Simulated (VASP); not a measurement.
Ra:

```
Ra
1.0
    -2.57400    2.57400    2.57400
     2.57400   -2.57400    2.57400
     2.57400    2.57400   -2.57400
Ra
1
Direct
  0.00000 0.00000 0.00000
```

Base run:

| Item | Value |
| --- | --- |
| Program | VASP 6.6.1 |
| Functional | RPBE |
| Potentials or basis | VASP PAW PBE potentials, release 64 (Ra_sv) |
| Cutoff | 520 eV |
| k mesh | 7 × 7 × 7 |
| Occupations | gaussian, width 0.02 eV |
| Spin | no spin polarisation |

Its results: band gap on the k mesh none (metal or under the smearing width); pressure 1.0 GPa.

Task: The run is repeated on the same cell with these changes: functional from RPBE to PBEsol; cutoff from 520 eV to 500 eV. What comes out?

Result: Band gap on the k mesh none (metal or under the smearing width); pressure -0.3 GPa.

PBEsol binds more tightly than RPBE, so the same cell stands under less pressure.

Caveats: the PAW data sets were made with another functional, which shifts forces and pressure a little; spin-orbit coupling is left out, which moves the levels of the heavy elements.

Wall times: RPBE single point, 20 s; PBEsol single point, 21 s. They ran on one MPI rank of Intel Xeon Platinum 8488C (Sapphire Rapids). Each time covers all that its run computed. The hosts were shared with other jobs.
